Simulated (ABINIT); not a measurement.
Input of an ABINIT 10.8.3 (patched build) run:

Contents of run.abi:

```
ndtset 2

pp_dirpath "./"
pseudos "Pd.upf, Rh.upf"

acell 3*1.0 Angstrom
rprim
     1.3792149729     0.7962901359     4.4952460509
    -1.3792149729     0.7962901359     4.4952460509
     0.0000000000    -1.5925802718     4.4952460509
ntypat 2
znucl 46 45
natom 2
typat 1 2
xred
            0.0            0.0            0.0
            1/2            1/2            1/2

ecut 1088.455450 eV

ngkpt 12 12 12
nshiftk 1
shiftk 0.0 0.0 0.0

ixc 7

nband 26
occopt 4
tsmear 0.1 eV

nstep 80

prteig 0
prtebands 0
prtwf 0
prtden 0
prtpot 0

kptopt1 1
tolvrs1 1.0e-15
prtwf1 1
tolwfr1 1.0e-14
nbdbuf1 4
nline1 6

rfphon2 1
rfatpol2 1 2
rfdir2 1 1 1
getwfk2 1
kptopt2 2
nqpt2 1
qpt2 0.0 0.0 0.0
tolvrs2 1.0e-8
```

File mrgddb.in:

```
merged_DDB
PdRh
2
runo_DS1_DDB
runo_DS2_DDB
```

The input anaddb.abi:

```
ddb_filepath "merged_DDB"
output_file "anaddb.abo"
outdata_prefix "ana"
asr 1
chneut 0
dipdip 0
dieflag 0
enunit 0
eivec 1
nph1l 1
qph1l 0.0 0.0 0.0 1.0
```

Potentials or basis: PseudoDojo NC SR LDA v0.4.1 standard.

Launch:

```sh
$ mpirun --bind-to none -np 4 abinit run.abi > log 2>&1
$ mrgddb < mrgddb.in > mrgddb.log 2>&1
$ anaddb anaddb.abi > anaddb.log 2>&1
```

Problem. Estimate the highest phonon frequency at Γ.

Solution. 200 cm⁻¹.

Problem. What does it give for the band gap on the k mesh?

Solution. None (metal or under the smearing width).

Phonon frequencies in cm⁻¹ (negative: imaginary):
```csv
q point,frequencies
"(0.000, 0.000, 0.000)",0 0 0 121 121 200
```

Timing: the LDA phonon run behind this took 33 min on 4 MPI ranks of Intel Xeon Platinum 8259CL (Skylake/Cascade Lake). The host was shared with other jobs.
